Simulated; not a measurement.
# InS: input, output and frames of a trajectory

The calculation used an electronic-structure code, DFT PBEsol, scalar-relativistic, plane waves, PAW. Settings: plane waves to 420 eV, k-mesh 2×2×1 (shifted by 0.5, 0.5, 0.0 steps), Fermi–Dirac smearing 0.02 eV. The mesh is coarse. No spin polarisation.

16 atoms, starting at 1.00 times the perfect crystal's volume (space group Pnnm, the cell as given, not relaxed at this level); Langevin thermostat and barostat at 200 K (friction 0.05 fs⁻¹), target pressure 2 GPa; 64 steps of 6 fs. The run is short and not equilibrated. The steps keep the starting cell's plane waves. The time step is on the long side.

The calculation finished and met its thresholds.

Command:
```bash
dft run input.yaml --threads 4 --pin off --max-ram 5120MiB --backend cpu --events-out ev --progress --plain --runs-dir out
```

Input:
```yaml
crystal:
  lattice:
    - [-4.443, 0.0, 3.94]
    - [4.443, 0.0, 3.94]
    - [0.0, 10.642, 0.0]
  atoms:
    - { symbol: In, position: [0.9375, 0.0625, 0.121] }
    - { symbol: In, position: [0.4375, 0.5625, 0.121] }
    - { symbol: In, position: [0.5625, 0.4375, 0.879] }
    - { symbol: In, position: [0.0625, 0.9375, 0.879] }
    - { symbol: In, position: [0.9375, 0.5625, 0.379] }
    - { symbol: In, position: [0.4375, 0.0625, 0.379] }
    - { symbol: In, position: [0.0625, 0.4375, 0.621] }
    - { symbol: In, position: [0.5625, 0.9375, 0.621] }
    - { symbol: S, position: [0.5025, 0.4975, 0.355] }
    - { symbol: S, position: [0.0025, 0.9975, 0.355] }
    - { symbol: S, position: [0.9975, 0.0025, 0.645] }
    - { symbol: S, position: [0.4975, 0.5025, 0.645] }
    - { symbol: S, position: [0.0025, 0.4975, 0.145] }
    - { symbol: S, position: [0.5025, 0.9975, 0.145] }
    - { symbol: S, position: [0.9975, 0.5025, 0.855] }
    - { symbol: S, position: [0.4975, 0.0025, 0.855] }
basis:
  ecutwfc: 420
kpoints:
  mp_grid: { grid: [2, 2, 1], shift: [0.5, 0.5, 0.0] }
hamiltonian:
  xc: pbesol
scf:
  occupations: { method: fermi_dirac, width: 0.02 }
  lower_state_search: "off"
  convergence: { dr2_threshold: 1.0e-07 }
output:
  forces: true
  stress: true
md:
  timestep: 6.0
  n_steps: 64
  ensemble: npt_langevin
  temperature: 200.0
  initial_velocities: maxwell_boltzmann
  seed: 31000
  friction: 0.05
  pressure: 2.0
```

Output (its end):
```
...
--- Per-component energies (eV) ---
  E_band       = -197.902101
  E_kinetic    = 2799.822320
  E_local      = -10128.445988  (includes V_loc(G=0)·N_el)
  E_nonlocal   = 3180.778897
  E_hartree    = 3956.212495
  E_xc         = -2480.209664
  E_vxc        = -1502.437523  (∫ρ·V_xc dr)
  E_paw        = -37344.833572  (= ΣΔE_a)
  E_vpaw       = -2460.045027  (= ΣTr[D̂ρ^β])
  E_aug_tail   = 0.000214  (compensation charges beyond the density's cutoff)
  E_ewald      = -11277.466462
  E_core_change = 2.382814  (= ΣΔE_core)
  E_smearing   = -0.000000  (= −TS)
  E_closure    = 0.000000  (closes the sum)
  Σ components = -51291.758945   (vs F -51291.758945, Δ=0.00e0)
--- Forces (eV/Å), atoms counted from 1 ---
  atom   1  In    -0.37065822    -0.01878144     0.06888279
  atom   2  In    -0.11083051     0.10577822     0.02160838
  atom   3  In    -0.08662798    -0.29061418     0.21767405
  atom   4  In     0.14709941    -0.47133838    -0.20316051
  atom   5  In     0.11474857    -0.49482270     0.29198387
  atom   6  In     0.20327330    -0.60467526    -0.22475040
  atom   7  In     0.74078274    -0.48082580    -0.63283018
  atom   8  In    -0.06033344    -0.37507905    -0.10822620
  atom   9  S      0.30956623     0.23877488     0.50939697
  atom  10  S     -0.36999164     0.04390925    -0.04833288
  atom  11  S     -0.37186476     0.47631439    -0.18308726
  atom  12  S     -0.33857665     0.03319663     0.58032254
  atom  13  S      0.16884847    -0.00826343    -0.03868607
  atom  14  S     -0.18828081     0.25269754    -0.44215728
  atom  15  S      0.02968657     0.87558803     0.13931974
  atom  16  S      0.18315963     0.71814121     0.05204244
  max |Σ_I F_I| component: 8.99e-7 eV/Å
--- Stress (GPa, compression-positive) ---
        1.777572       0.152314      -0.821678
        0.152314       0.782001       0.456298
       -0.821678       0.456298       3.594376
  P = ⅓ Tr σ = 2.0513 GPa (20.513 kbar)
--- MD trajectory: 64 steps, t = 0.0 → 384.0 fs ---
  final state: T = 158.9 K   F+E_penalty+E_count = -51291.75890549 eV   E_kin = 0.328573 eV
  conserved energy: peak-to-peak 5.289e-3 eV (3.306e-4 eV/atom) over 384.0 fs
  cell: V = 346.9724 Å³ at the end; means of 65 rows, the approach among them: V = 361.0734 Å³, P_inst = -0.0948 GPa
  mean static stress (GPa): xx 0.0536  yy -2.1601  zz 1.4642  yz 0.0844  xz -0.4372  xy 0.0720
  the result is of one more SCF, on plane waves selected at the last cell: its energy does not rank with the rows'
```

Frames along the run (Å, eV/Å; dE is the potential energy from the first frame):

```xyz
16
Lattice="-4.443 0.000 3.940 4.443 0.000 3.940 0.000 10.642 0.000" Properties=species:S:1:pos:R:3:forces:R:3 pbc="T T T" time_fs=0.00 dE_eV=0.0000 T_K=188
In   -3.888    1.288    3.940   -0.115    0.130    0.000
In    0.555    1.288    3.940   -0.115    0.130    0.000
In   -0.555    9.354    3.940    0.115   -0.130    0.000
In    3.888    9.354    3.940    0.115   -0.130    0.000
In   -1.666    4.033    5.910   -0.115   -0.130    0.000
In   -1.666    4.033    1.970   -0.115   -0.130    0.000
In    1.666    6.609    1.970    0.115    0.130    0.000
In    1.666    6.609    5.910    0.115    0.130    0.000
S    -0.022    3.778    3.940    0.106    0.099    0.000
S     4.421    3.778    3.940    0.106    0.099    0.000
S    -4.421    6.864    3.940   -0.106   -0.099    0.000
S     0.022    6.864    3.940   -0.106   -0.099    0.000
S     2.199    1.543    1.970    0.106   -0.099    0.000
S     2.199    1.543    5.910    0.106   -0.099    0.000
S    -2.199    9.099    5.910   -0.106    0.099    0.000
S    -2.199    9.099    1.970   -0.106    0.099    0.000
16
Lattice="-4.434 0.000 3.932 4.434 0.000 3.932 0.000 10.621 0.000" Properties=species:S:1:pos:R:3:forces:R:3 pbc="T T T" time_fs=30.00 dE_eV=0.0936 T_K=170
In   -3.911    1.284    3.939    0.032    0.130    0.002
In    0.517    1.292    3.910    0.011    0.372    0.133
In   -0.523    9.341    3.940   -0.152   -0.019   -0.096
In    3.854    9.329    3.919   -0.040   -0.274    0.149
In   -1.649    4.036    5.897   -0.311   -0.038    0.035
In   -1.635    4.030    2.019   -0.469    0.262   -0.455
In    1.651    6.620    1.964    0.260    0.294   -0.161
In    1.648    6.603    5.907    0.332   -0.075    0.128
S    -0.059    3.814    3.910    0.601   -0.103    0.353
S     4.397    3.760    3.925    0.176    0.248    0.166
S    -4.464    6.807    3.921   -0.167    0.127    0.136
S     0.079    6.905    3.945   -0.471   -0.279   -0.115
S     2.203    1.550    1.991    0.002   -0.051   -0.217
S     2.183    1.600    5.894   -0.104   -0.488   -0.010
S    -2.237    9.188    5.861   -0.051   -0.381    0.101
S    -2.276    9.086    2.015    0.350    0.275   -0.150
16
Lattice="-4.425 0.000 3.924 4.425 0.000 3.924 0.000 10.600 0.000" Properties=species:S:1:pos:R:3:forces:R:3 pbc="T T T" time_fs=60.00 dE_eV=0.1073 T_K=187
In   -3.908    1.327    3.944    0.105   -0.258   -0.076
In    0.506    1.308    3.860   -0.076    0.087    0.209
In   -0.513    9.341    3.956   -0.163   -0.113   -0.205
In    3.853    9.302    3.902    0.009   -0.060    0.073
In   -1.683    4.019    5.888   -0.036   -0.031    0.202
In   -1.657    4.051    2.047   -0.373   -0.221   -0.396
In    1.617    6.592    1.936    0.343    0.259   -0.259
In    1.650    6.615    5.920    0.151   -0.178    0.075
S    -0.043    3.770    3.932    0.323    0.218    0.170
S     4.437    3.772    3.981   -0.114    0.447   -0.138
S    -4.534    6.780    3.912    0.167    0.005    0.018
S     0.115    6.896    3.909   -0.660   -0.265    0.195
S     2.250    1.533    2.035   -0.081   -0.158   -0.491
S     2.155    1.549    5.821    0.093   -0.047    0.416
S    -2.260    9.128    5.822    0.107   -0.171    0.147
S    -2.247    9.052    1.988    0.203    0.486    0.061
16
Lattice="-4.417 0.000 3.917 4.417 0.000 3.917 0.000 10.580 0.000" Properties=species:S:1:pos:R:3:forces:R:3 pbc="T T T" time_fs=90.00 dE_eV=0.1515 T_K=192
In   -3.865    1.301    3.904   -0.116   -0.242    0.068
In    0.532    1.309    3.847   -0.280   -0.341    0.241
In   -0.538    9.292    3.929    0.377    0.234   -0.015
In    3.812    9.279    3.872    0.188    0.069   -0.020
In   -1.638    3.996    5.859   -0.329    0.116    0.460
In   -1.706    4.033    2.034   -0.163   -0.260   -0.051
In    1.611    6.608    1.896    0.289   -0.440   -0.230
In    1.646    6.614    5.937   -0.001   -0.118   -0.198
S    -0.022    3.739    3.965    0.238    0.406   -0.341
S     4.405    3.745    4.047   -0.027    0.347   -0.525
S    -4.573    6.768    3.857    0.299   -0.073    0.160
S     0.086    6.855    3.859   -0.326   -0.310    0.542
S     2.232    1.496    2.009    0.104   -0.054   -0.439
S     2.152    1.526    5.828    0.234   -0.009    0.342
S    -2.263    9.047    5.767    0.009    0.385    0.297
S    -2.150    9.042    2.006   -0.495    0.291   -0.293
16
Lattice="-4.415 0.000 3.915 4.415 0.000 3.915 0.000 10.576 0.000" Properties=species:S:1:pos:R:3:forces:R:3 pbc="T T T" time_fs=120.00 dE_eV=0.1008 T_K=266
In   -3.801    1.320    3.897   -0.363   -0.358    0.153
In    0.577    1.278    3.870   -0.163   -0.290    0.233
In   -0.514    9.278    3.946    0.226   -0.079    0.001
In    3.801    9.301    3.862    0.249    0.106   -0.051
In   -1.636    4.002    5.872   -0.260   -0.328    0.320
In   -1.741    3.985    2.010    0.137   -0.431    0.076
In    1.662    6.603    1.945   -0.178    0.050   -0.021
In    1.672    6.555    5.939   -0.122    0.353   -0.134
S     0.019    3.697    3.986    0.037    0.517   -0.406
S     4.398    3.758    4.020    0.077    0.245   -0.342
S    -4.549    6.797    3.846    0.291   -0.168    0.278
S    -0.025    6.781    3.957    0.232   -0.124   -0.062
S     2.268    1.423    1.991    0.023    0.404   -0.260
S     2.237    1.454    5.873    0.151    0.109    0.014
S    -2.329    9.113    5.765    0.115   -0.085    0.404
S    -2.135    9.026    2.001   -0.453    0.078   -0.202
16
Lattice="-4.405 0.000 3.906 4.405 0.000 3.906 0.000 10.551 0.000" Properties=species:S:1:pos:R:3:forces:R:3 pbc="T T T" time_fs=150.00 dE_eV=0.1527 T_K=158
In   -3.800    1.305    3.919   -0.441   -0.241   -0.114
In    0.593    1.218    3.870   -0.234    0.307    0.266
In   -0.497    9.207    3.970   -0.143    0.445   -0.015
In    3.803    9.285    3.840    0.149   -0.133    0.240
In   -1.654    4.025    5.831    0.181   -0.590    0.253
In   -1.737    3.957    1.948    0.332   -0.466    0.127
In    1.665    6.546    1.975   -0.435    0.687    0.000
In    1.670    6.503    5.917   -0.030    0.729   -0.116
S     0.079    3.744    3.964   -0.238    0.066   -0.278
S     4.463    3.764    3.984   -0.329    0.251   -0.372
S    -4.520    6.747    3.819    0.150    0.091    0.592
S    -0.116    6.794    4.012    0.549   -0.776   -0.324
S     2.231    1.508    1.945    0.284    0.009    0.145
S     2.257    1.448    5.884    0.134    0.001   -0.094
S    -2.360    9.113    5.844    0.166   -0.247    0.018
S    -2.189    9.034    2.028   -0.094   -0.134   -0.329
16
Lattice="-4.398 0.000 3.900 4.398 0.000 3.900 0.000 10.534 0.000" Properties=species:S:1:pos:R:3:forces:R:3 pbc="T T T" time_fs=180.00 dE_eV=0.1294 T_K=244
In   -3.816    1.277    3.925   -0.550    0.257   -0.417
In    0.561    1.214    3.882   -0.048    0.508    0.257
In   -0.512    9.176    3.974   -0.230    0.132   -0.037
In    3.798    9.274    3.839    0.302   -0.247   -0.110
In   -1.709    4.011    5.766    0.247   -0.103    0.274
In   -1.754    3.943    1.925    0.193   -0.072    0.131
In    1.658    6.567    1.947   -0.211    0.126   -0.115
In    1.668    6.515    5.862    0.020    0.534   -0.053
S     0.053    3.756    3.908   -0.092   -0.024   -0.032
S     4.383    3.809    3.949   -0.029   -0.221   -0.545
S    -4.483    6.744    3.823    0.090    0.184    0.231
S    -0.059    6.732    3.904    0.045   -0.344    0.145
S     2.182    1.558    1.896    0.381   -0.392    0.552
S     2.306    1.477    5.919   -0.286   -0.306   -0.346
S    -2.418    9.057    5.881    0.602    0.226   -0.342
S    -2.141    9.046    1.922   -0.433   -0.258    0.408
16
Lattice="-4.388 0.000 3.891 4.388 0.000 3.891 0.000 10.510 0.000" Properties=species:S:1:pos:R:3:forces:R:3 pbc="T T T" time_fs=204.00 dE_eV=0.1383 T_K=285
In   -3.797    1.269    3.927   -0.521    0.329   -0.596
In    0.551    1.217    3.886   -0.113    0.571    0.158
In   -0.548    9.172    3.972   -0.021   -0.509   -0.277
In    3.821    9.256    3.808    0.129   -0.305   -0.143
In   -1.749    4.030    5.765    0.156   -0.323   -0.108
In   -1.728    3.925    1.883    0.075    0.252   -0.020
In    1.670    6.594    1.971   -0.155   -0.499   -0.281
In    1.651    6.553    5.824    0.070   -0.293   -0.028
S     0.029    3.761    3.853   -0.083   -0.245    0.060
S     4.347    3.769    3.775    0.176   -0.117    0.294
S    -4.447    6.741    3.850   -0.035    0.010   -0.143
S    -0.059    6.596    3.835   -0.216    0.564    0.431
S     2.175    1.527    1.903    0.364   -0.140    0.346
S     2.286    1.460    5.850   -0.192   -0.345   -0.171
S    -2.421    8.999    5.789    0.694    0.795    0.095
S    -2.153    8.984    1.875   -0.329    0.255    0.385
16
Lattice="-4.384 0.000 3.888 4.384 0.000 3.888 0.000 10.500 0.000" Properties=species:S:1:pos:R:3:forces:R:3 pbc="T T T" time_fs=234.00 dE_eV=0.1909 T_K=171
In   -3.841    1.250    3.894   -0.290    0.590   -0.391
In    0.597    1.236    3.903   -0.643    0.282   -0.315
In   -0.600    9.166    3.950    0.454   -0.311   -0.435
In    3.831    9.246    3.787   -0.099   -0.617    0.263
In   -1.761    4.052    5.749    0.297   -0.714   -0.172
In   -1.699    3.904    1.815    0.111    0.428    0.107
In    1.659    6.596    1.990   -0.294   -0.042   -0.103
In    1.621    6.567    5.827    0.191   -0.554   -0.180
S     0.089    3.794    3.839   -0.458   -0.456   -0.080
S     4.415    3.766    3.715   -0.109   -0.136    0.430
S    -4.421    6.710    3.871   -0.289    0.233    0.015
S    -0.151    6.548    3.848    0.246    0.869    0.191
S     2.165    1.508    1.870    0.422    0.118    0.235
S     2.226    1.441    5.779    0.413   -0.222    0.371
S    -2.334    9.038    5.785    0.002    0.232    0.384
S    -2.243    8.996    1.942    0.044    0.300   -0.318
16
Lattice="-4.383 0.000 3.887 4.383 0.000 3.887 0.000 10.498 0.000" Properties=species:S:1:pos:R:3:forces:R:3 pbc="T T T" time_fs=264.00 dE_eV=0.2093 T_K=239
In   -3.817    1.249    3.864    0.096    0.139   -0.176
In    0.657    1.209    3.883   -0.524    0.524   -0.349
In   -0.548    9.151    3.926    0.001   -0.082   -0.322
In    3.815    9.253    3.815    0.096   -0.464    0.230
In   -1.764    4.086    5.692    0.394   -1.077   -0.003
In   -1.695    3.923    1.799   -0.188    0.503    0.045
In    1.632    6.605    2.017   -0.142    0.311   -0.273
In    1.599    6.521    5.878    0.195    0.132   -0.286
S    -0.019    3.791    3.729    0.239   -0.467    0.538
S     4.404    3.678    3.825   -0.013    0.631   -0.414
S    -4.478    6.733    3.874    0.035    0.064    0.129
S    -0.139    6.609    3.825   -0.040    0.483    0.361
S     2.276    1.477    1.858   -0.013    0.311    0.154
S     2.309    1.490    5.758   -0.291   -0.555    0.351
S    -2.314    9.079    5.839    0.062   -0.084   -0.241
S    -2.286    9.068    1.871    0.093   -0.369    0.256
16
Lattice="-4.380 0.000 3.884 4.380 0.000 3.884 0.000 10.492 0.000" Properties=species:S:1:pos:R:3:forces:R:3 pbc="T T T" time_fs=294.00 dE_eV=0.3360 T_K=204
In   -3.749    1.272    3.860   -0.172   -0.403    0.166
In    0.670    1.261    3.872   -0.369   -0.281   -0.464
In   -0.523    9.139    3.889    0.042    0.899   -0.258
In    3.785    9.223    3.832    0.154    0.707    0.175
In   -1.738    4.051    5.649    0.230   -0.429    0.154
In   -1.728    3.905    1.822   -0.230    0.657    0.010
In    1.562    6.579    2.015    0.253    0.003   -0.495
In    1.614    6.515    5.908    0.314    0.053   -0.511
S    -0.023    3.689    3.706    0.315    0.464    0.469
S     4.334    3.662    3.863    0.261    0.822   -0.485
S    -4.447    6.839    3.825   -0.148   -0.965    0.517
S    -0.121    6.731    3.819   -0.022   -0.733    0.473
S     2.418    1.517    1.856   -0.687   -0.247    0.150
S     2.274    1.489    5.794   -0.142   -0.680    0.068
S    -2.262    9.027    5.784   -0.015    0.247   -0.043
S    -2.298    9.042    1.894    0.215   -0.113    0.073
16
Lattice="-4.375 0.000 3.880 4.375 0.000 3.880 0.000 10.480 0.000" Properties=species:S:1:pos:R:3:forces:R:3 pbc="T T T" time_fs=324.00 dE_eV=0.1556 T_K=162
In   -3.726    1.284    3.854   -0.274   -0.192    0.005
In    0.604    1.238    3.839    0.086   -0.137   -0.275
In   -0.453    9.158    3.846   -0.069   -0.040   -0.121
In    3.777    9.235    3.810    0.140    0.230    0.062
In   -1.675    4.026    5.671    0.093   -0.184    0.207
In   -1.759    3.930    1.832    0.077   -0.235    0.005
In    1.563    6.560    2.033    0.273   -0.244   -0.508
In    1.615    6.518    5.889    0.364    0.172   -0.371
S     0.028    3.636    3.743    0.029    0.765    0.126
S     4.389    3.714    3.865    0.059    0.445   -0.340
S    -4.426    6.787    3.818   -0.358   -0.455    0.603
S    -0.099    6.661    3.881   -0.012   -0.104    0.126
S     2.392    1.516    1.843   -0.517   -0.393    0.299
S     2.289    1.395    5.753   -0.099    0.172    0.067
S    -2.244    8.980    5.699    0.046    0.404    0.340
S    -2.255    9.027    1.940    0.162   -0.204   -0.225
16
Lattice="-4.357 0.000 3.864 4.357 0.000 3.864 0.000 10.437 0.000" Properties=species:S:1:pos:R:3:forces:R:3 pbc="T T T" time_fs=354.00 dE_eV=0.1663 T_K=225
In   -3.707    1.248    3.829   -0.372    0.377   -0.196
In    0.625    1.196    3.790   -0.205    0.355   -0.373
In   -0.471    9.114    3.782   -0.088   -0.333    0.020
In    3.826    9.180    3.812    0.212   -0.499    0.014
In   -1.655    4.016    5.618   -0.181   -0.449    0.449
In   -1.779    3.923    1.775    0.271   -0.587   -0.065
In    1.553    6.506    2.047    0.313   -0.260   -0.476
In    1.600    6.506    5.826    0.209    0.009   -0.230
S    -0.020    3.653    3.765    0.392    0.059   -0.450
S     4.452    3.762    3.753   -0.177   -0.302    0.118
S    -4.404    6.606    3.845   -0.310    0.460    0.284
S    -0.155    6.576    3.844   -0.003    0.227    0.176
S     2.336    1.458    1.817   -0.138    0.027    0.470
S     2.271    1.320    5.673    0.225    0.635    0.250
S    -2.174    8.903    5.731   -0.211    0.365    0.050
S    -2.259    8.962    1.876    0.064   -0.085   -0.040
16
Lattice="-4.339 0.000 3.848 4.339 0.000 3.848 0.000 10.392 0.000" Properties=species:S:1:pos:R:3:forces:R:3 pbc="T T T" time_fs=384.00 dE_eV=0.3277 T_K=159
In   -3.667    1.258    3.805   -0.371   -0.019    0.069
In    0.641    1.221    3.785   -0.111    0.106    0.022
In   -0.461    9.098    3.698   -0.087   -0.291    0.218
In    3.866    9.115    3.827    0.147   -0.471   -0.203
In   -1.663    3.978    5.553    0.115   -0.495    0.292
In   -1.764    3.918    1.744    0.203   -0.605   -0.225
In    1.536    6.449    2.062    0.741   -0.481   -0.633
In    1.616    6.464    5.797   -0.060   -0.375   -0.108
S    -0.007    3.641    3.621    0.310    0.239    0.509
S     4.486    3.709    3.749   -0.370    0.044   -0.048
S    -4.351    6.525    3.881   -0.372    0.476   -0.183
S    -0.130    6.570    3.799   -0.339    0.033    0.580
S     2.331    1.425    1.885    0.169   -0.008   -0.039
S     2.332    1.350    5.726   -0.188    0.253   -0.442
S    -2.124    8.779    5.693    0.030    0.876    0.139
S    -2.268    8.843    1.831    0.183    0.718    0.052
```

Wall-clock times with 16 atoms in the input: PBEsol single point, 3.8 s; PBEsol dynamics run, 3.8 min. They ran on 4 threads (processor not recorded). This isn't a like-for-like benchmark. The program was a development build.
